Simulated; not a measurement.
The calculation used an electronic-structure code, DFT PBEsol, scalar-relativistic, plane waves, PAW.

Settings: cutoff 420 eV, Γ-centred mesh 8×8×8 on the computed 4-atom cell, Gaussian smearing of 0.10 eV; no spin polarisation.

```
Tl Cu
1.0
     4.71700    0.00000    0.00000
     0.00000    4.71700    0.00000
     0.00000    0.00000    4.71700
Tl Cu
3 1
Cartesian
  0.0000 2.3585 2.3585
  2.3585 0.0000 2.3585
  2.3585 2.3585 0.0000
  -0.2072 -0.0799 0.3021
```

Q: Is this geometry at equilibrium? Which atom feels the largest force?

A: It isn't. Atom 4 (Cu) feels (-0.05, -0.02, 0.08) eV/Å, 0.101 eV/Å in size.

Q: Give all forces and the stress.

A:
| atom | Fx | Fy | Fz |
| --- | --- | --- | --- |
| Tl1 | 0.042 | -0.002 | -0.025 |
| Tl2 | -0.012 | 0.018 | -0.002 |
| Tl3 | 0.022 | 0.005 | -0.057 |
| Cu4 | -0.052 | -0.021 | 0.084 |
Stress (GPa, compression positive):
```
-2.95  0.00 -0.08
 0.00 -3.05 -0.02
-0.08 -0.02 -2.89
```

Spin–orbit coupling is left out, which can shift energies with elements as heavy as these.

Cost: the PBEsol single point behind this (4 atoms in its input) needed 2.1 min on one thread (processor not recorded). Launch command: `dft run input.yaml --threads 1 --pin off --max-ram 1331MiB --backend cpu --events-out ev --progress --plain --runs-dir out`. The program was a development build.
